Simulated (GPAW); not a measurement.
**Nb: relaxation of cell and atoms with PBEsol**

Crystal: Nb.

```
CELL_PARAMETERS angstrom
0.00000 2.11500 2.11500
2.11500 0.00000 2.11500
2.11500 2.11500 0.00000
ATOMIC_POSITIONS crystal
Nb 0.00000 0.00000 0.00000
```

This isn't the form of Nb at room conditions, which is bcc.

| Quantity | Value |
| --- | --- |
| Program | GPAW 26.7.0 |
| Task | relaxation of cell and atoms |
| Functional | PBEsol |
| Potentials or basis | PAW data sets generated in the run's folder for this functional |
| Cutoff | 600 eV |
| Basis | pw |
| k mesh | 11 × 11 × 11 |
| Occupations | fermi-dirac, width 0.05 eV |
| Spin | no spin polarisation |
| Target pressure | 10 GPa |
| Maxiter | 150 |
| Optimizer | BFGS |
| Fmax | 0.02 eV/Å |
| Max steps | 60 |
| Target pressure | 10 GPa |
| Convergence | density=1e-05 forces=0.0001 |

| Property | Result |
| --- | --- |
| Relaxed volume | 17.08 Å³/atom |
| Relaxed cell | a = 2.891 Å, b = 2.891 Å, c = 2.891 Å, α = 60.00°, β = 60.00°, γ = 60.00° |
| Space group after relaxing (to 0.05 Å) | Fm-3m (No. 225) |
| Energy change on relaxing (the enthalpy is what falls) | +4.7 meV/atom |
| Ionic steps | 3 |
| Pressure after relaxing | 10.2 GPa |
| Band gap on the k mesh | none (metal or under the smearing width) |

The path:
| step | energy change (eV) | largest force (eV/Å) | pressure (GPa) | volume (Å³) |
| --- | --- | --- | --- | --- |
| 1 | 0.0000 | 0.0000 | -7.99 | 18.92 |
| 2 | -0.0061 | 0.0000 | 7.86 | 17.27 |
| 3 | 0.0047 | 0.0000 | 10.16 | 17.08 |

Final structure:
```
Nb
1.0
     0.00000    2.04419    2.04419
     2.04419    0.00000    2.04419
     2.04419    2.04419    0.00000
Nb
1
Direct
  0.00000 0.00000 0.00000
```

Levels at points of the mesh, in eV from the Fermi level:
```
           k point  band 2  band 3  band 4  band 5  band 6  band 7  band 8  band 9  band 10  band 11
(0.00, 0.00, 0.00)  -29.87  -29.87  -29.87   -6.41    0.02    0.02    0.02    2.97     2.97    12.09
```

It took 63 s on 1 thread of Intel(R) Xeon(R) Platinum 8259CL CPU @ 2.50GHz (Skylake/Cascade Lake), with other jobs on the host, peak memory 0.15 GiB.

Caveat: the real-space grid changes only in steps as the cell moves.
